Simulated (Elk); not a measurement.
# Deep levels in NiS

```yaml
crystal:
  lattice:
    - [3.43867, 0.00000, 0.00000]
    - [-1.71934, 2.97798, 0.00000]
    - [0.00000, 0.00000, 5.18159]
  atoms:
    - { symbol: Ni, position: [0.00000, 0.00000, 0.50000] }
    - { symbol: Ni, position: [0.00000, 0.00000, 0.00000] }
    - { symbol: S, position: [0.33333, 0.66667, 0.75000] }
    - { symbol: S, position: [0.66667, 0.33333, 0.25000] }
```

Atom numbers follow the list: Ni1, Ni2, S3, S4.

Structure from Materials Project entry mp-594 (possibly hypothetical), not relaxed further.

Spin polarisation is left out, and whether a magnetic state lies lower isn't shown here.

Theory: Elk 11.2.3 with local patches, DFT, PBE, all-electron APW+lo, Dirac cores, scalar-relativistic bands.

Numerical set-up: a Γ-centred 11×11×7 k mesh, Fermi–Dirac smearing of 0.0272 eV, R·Kmax = 8 on the mean sphere radius, lmax = 10, no spin polarisation; Elk's stock basis has no local orbital for empty d or f shells, so empty levels can lie too high; no run of a second program bears this one out, and levels, gaps and moments can depend on Elk's basis and start.

Levels are Kohn–Sham eigenvalues in eV below the Fermi level. Cores are solved by the Dirac equation on point nuclei, without Breit or QED terms; the bands are scalar-relativistic. These are initial-state values: measured binding energies are usually larger (except deep s levels of the heaviest atoms), while splittings and shifts carry over better.

Ni1 (sphere radius 2.14 bohr, 26.71 e inside): 1s 8202.8, 2s 973.72, 2p1/2 848.35, 2p3/2 830.87, 3s 103.40

Q: List the core levels of S3.

A: 1s 2400.8, 2s 206.79, 2p1/2 152.42, 2p3/2 151.16.

Q: What are the spin–orbit splittings of the core shells of Ni1?

A: 2p 17.5 eV.

Run time: the Elk run behind this (4 atoms in its input) took 2.8 min on one thread (processor not recorded).
